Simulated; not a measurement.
# Does relaxation matter for the field gradients of SF6 with Br replacing F?

Start: a supercell of SF6 (space group P-1) built from a computed structure from the Materials Project (it need not be an observed phase), with all atoms left at the host's positions.

```cif
data_structure
_symmetry_space_group_name_H-M 'P 1'
_symmetry_Int_Tables_number 1
_cell_length_a 9.4212
_cell_length_b 7.8755
_cell_length_c 8.0120
_cell_angle_alpha 61.531
_cell_angle_beta 85.179
_cell_angle_gamma 85.464
_cell_volume 520.21
loop_
_atom_site_label
_atom_site_type_symbol
_atom_site_fract_x
_atom_site_fract_y
_atom_site_fract_z
_atom_site_occupancy
S1 S 0.00000 0.00000 0.00000 1
S2 S 0.50000 0.00000 0.00000 1
S3 S 0.20669 0.66648 0.66974 1
S4 S 0.70669 0.66648 0.66974 1
S5 S 0.29331 0.33352 0.33026 1
S6 S 0.79331 0.33352 0.33026 1
F7 F 0.06142 0.90887 0.20366 1
F8 F 0.56142 0.90887 0.20366 1
F9 F 0.43858 0.09113 0.79634 1
F10 F 0.93858 0.09113 0.79634 1
F11 F 0.43777 0.79960 0.05165 1
F12 F 0.93777 0.79960 0.05165 1
F13 F 0.06223 0.20040 0.94835 1
F14 F 0.56223 0.20040 0.94835 1
F15 F 0.35645 0.05978 0.07869 1
F16 F 0.85645 0.05978 0.07869 1
F17 F 0.14355 0.94022 0.92131 1
F18 F 0.64355 0.94022 0.92131 1
Br19 Br 0.11848 0.58960 0.86638 1
F20 F 0.61848 0.58960 0.86638 1
F21 F 0.38152 0.41040 0.13362 1
F22 F 0.88152 0.41040 0.13362 1
F23 F 0.29492 0.74344 0.47310 1
F24 F 0.79492 0.74344 0.47310 1
F25 F 0.20508 0.25656 0.52690 1
F26 F 0.70508 0.25656 0.52690 1
F27 F 0.09487 0.58370 0.59448 1
F28 F 0.59487 0.58370 0.59448 1
F29 F 0.40513 0.41630 0.40552 1
F30 F 0.90513 0.41630 0.40552 1
F31 F 0.31855 0.74928 0.74494 1
F32 F 0.81855 0.74928 0.74494 1
F33 F 0.18145 0.25072 0.25506 1
F34 F 0.68145 0.25072 0.25506 1
F35 F 0.11700 0.86458 0.59248 1
F36 F 0.61700 0.86458 0.59248 1
F37 F 0.38300 0.13542 0.40752 1
F38 F 0.88300 0.13542 0.40752 1
F39 F 0.29626 0.46825 0.74704 1
F40 F 0.79626 0.46825 0.74704 1
F41 F 0.20374 0.53175 0.25296 1
F42 F 0.70374 0.53175 0.25296 1
```

Atoms are numbered from 1 in the order listed; like atoms form one site, named after its first atom.

Level of theory: DFT, PBE, plane waves and PAW, scalar-relativistic, 420 eV cutoff, Γ-centred 2×3×3 k-points, Fermi–Dirac smearing 0.01 eV.

The largest force at the start is 45 eV/Å. Relaxing the ions at fixed cell moves them by 0.738 Å at most (atom 7, F) and 0.297 Å rms.

```csv
site,atom,moved (Å),first shell before,first shell after,V_zz before (10²¹ V/m²),η before
S3,3,0.291,"5 F at 1.58 Å, 1 Br at 1.58 Å","5 F at 1.59–1.61 Å, 1 Br at 2.21 Å",-15.70,0.00
S6,6,0.185,6 F at 1.58 Å,6 F at 1.59–1.60 Å,0.21,0.07
F7,7,0.738,1 S at 1.58 Å,1 S at 1.59 Å,28.0,0.00
F10,10,0.678,1 S at 1.58 Å,1 S at 1.59 Å,28.0,0.00
F13,13,0.711,1 S at 1.58 Å,1 S at 1.59 Å,27.9,0.00
Br,19,0.371,1 S at 1.58 Å,1 S at 2.21 Å,46.1,0.01
F27,27,0.393,1 S at 1.58 Å,1 S at 1.61 Å,25.3,0.11
F37,37,0.142,1 S at 1.58 Å,1 S at 1.59 Å,28.1,0.00
F35,35,0.264,1 S at 1.58 Å,1 S at 1.61 Å,25.2,0.11
F39,39,0.379,1 S at 1.58 Å,1 S at 1.61 Å,25.3,0.12
```

Question: What are V_zz and η after the relaxation?

Answer: 

| site | atom | V_zz after | η after | change of V_zz |
| --- | --- | --- | --- | --- |
| S3 | 3 | -5.50 | 0.00 | +10.20 |
| S6 | 6 | 0.30 | 0.31 | +0.09 |
| F7 | 7 | 28.4 | 0.01 | +0.32 |
| F10 | 10 | 28.4 | 0.01 | +0.38 |
| F13 | 13 | 28.4 | 0.01 | +0.48 |
| Br | 19 | 99.3 | 0.00 | +53.23 |
| F27 | 27 | 27.5 | 0.01 | +2.28 |
| F37 | 37 | 28.3 | 0.01 | +0.27 |
| F35 | 35 | 27.4 | 0.01 | +2.18 |
| F39 | 39 | 27.6 | 0.01 | +2.25 |

The largest change of V_zz along a kept axis is on Br, from 46.1 to 99.3. In per cent, |V_zz| changes by -65 on S, +1 to +9 on F, +116 on Br (all sites that start above 0.5). Where |V_zz| stays above 0.1 and the axes keep their order, η moves most on S6, from 0.07 to 0.31. On S5, S2, S4 (not in the table) the largest principal value lies along another axis in the second run, so the two V_zz can't be compared directly. The table leaves out 32 of the 42 sites, with |V_zz| up to 28.57; their tensors move by 17.92 at most along any direction. The statements above cover all sites. The host's own positions weren't relaxed first, so part of the change far from the defect can be the host's relaxation.

The defect repeats with the cell of 42 atoms, so it feels its images: sites between two images don't show the values beside a lone defect, and zeros or small values of η there can come from the images' arrangement. F and S carry a gradient in the pure host already, so the values there aren't the defect's effect alone.
Before: The cell keeps the host's lattice, where the PBE pressure is 15 GPa. The neighbours have not yet relaxed around the defect (largest force 45 eV/Å), so the values at and beside it are those of a strained start, not of the defect in a real crystal.

Of two timed runs behind this (inputs of 42 atoms), the shorter took 1.9 min of wall time and the longer 11 min, on one thread of Intel Xeon 6975P-C (Granite Rapids). Launch command: `dft run input.yaml --threads 1 --pin off --max-ram 3072MiB --backend cpu --events-out ev --progress --plain --runs-dir out`. The machines were shared with other jobs. The program was a development build.
